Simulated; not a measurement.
## SrTl: do energies and stresses tell the same story?

Theory: DFT PBEsol, scalar-relativistic, plane waves, PAW.

Plane waves to 420 eV, a k mesh through Γ of 10×10×10 on the computed 2-atom cell and Gaussian smearing (0.10 eV); no spin polarisation.

Relaxed cell: Pm-3m, a = 4.021 Å, b = 4.021 Å, c = 4.021 Å, α = 90.00°, β = 90.00°, γ = 90.00°, 2 atoms in the primitive cell. Whether it is the stable form of this composition wasn't checked.

Energies at zero smearing and pressures from the stress tensor, at volumes with shape and atoms relaxed:
```json
{"V (Å³/atom)": "28.615", "E − E(first) (meV/atom)": "0.00", "P (GPa)": "5.20"}
{"V (Å³/atom)": "29.591", "E − E(first) (meV/atom)": "-26.52", "P (GPa)": "3.54"}
{"V (Å³/atom)": "30.566", "E − E(first) (meV/atom)": "-43.72", "P (GPa)": "2.15"}
{"V (Å³/atom)": "31.542", "E − E(first) (meV/atom)": "-53.16", "P (GPa)": "0.98"}
{"V (Å³/atom)": "32.517", "E − E(first) (meV/atom)": "-56.06", "P (GPa)": "0.00"}
{"V (Å³/atom)": "33.493", "E − E(first) (meV/atom)": "-53.44", "P (GPa)": "-0.83"}
{"V (Å³/atom)": "34.468", "E − E(first) (meV/atom)": "-46.18", "P (GPa)": "-1.52"}
{"V (Å³/atom)": "35.769", "E − E(first) (meV/atom)": "-30.56", "P (GPa)": "-2.29"}
```

Question: Check P = −dE/dV between neighbouring volumes, and get the bulk modulus from the pressures alone.

Answer: With 1 eV/Å³ = 160.2 GPa:
| middle V (Å³/atom) | −ΔE/ΔV (GPa) | mean P (GPa) |
| --- | --- | --- |
| 29.103 | 4.356 | 4.371 |
| 30.078 | 2.824 | 2.843 |
| 31.054 | 1.551 | 1.566 |
| 32.029 | 0.477 | 0.492 |
| 33.005 | -0.431 | -0.414 |
| 33.980 | -1.192 | -1.176 |
| 35.119 | -1.924 | -1.905 |

The two differ by 0.02 GPa at most. The mean of two end pressures misses the average over a step by about ΔV² P″/12, up to 0.02 GPa here; with that taken off 0.01 GPa remains. Around V = 32.517 Å³/atom, the two neighbours give B = −V ΔP/ΔV = 32.517 × 1.81 / 1.951 = 30.2 GPa, against B0 = 30.1 GPa from the Birch–Murnaghan fit of the energies.

Spin–orbit coupling is left out, which can shift energies with elements as heavy as these.

Wall-clock times with 2 atoms in the input, where recorded: PBEsol single point (8 runs), 2.7 to 16 s each on one thread of Arm Neoverse V2; PBEsol cell relaxation, 16 s on one thread of Arm Neoverse V1. Launch command of the longest: `dft run input.yaml --threads 1 --pin off --max-ram 2560MiB --backend cpu --events-out ev --progress --plain --runs-dir out`. This isn't a like-for-like benchmark. The hosts were shared, so the times are rough. The program was a development build.
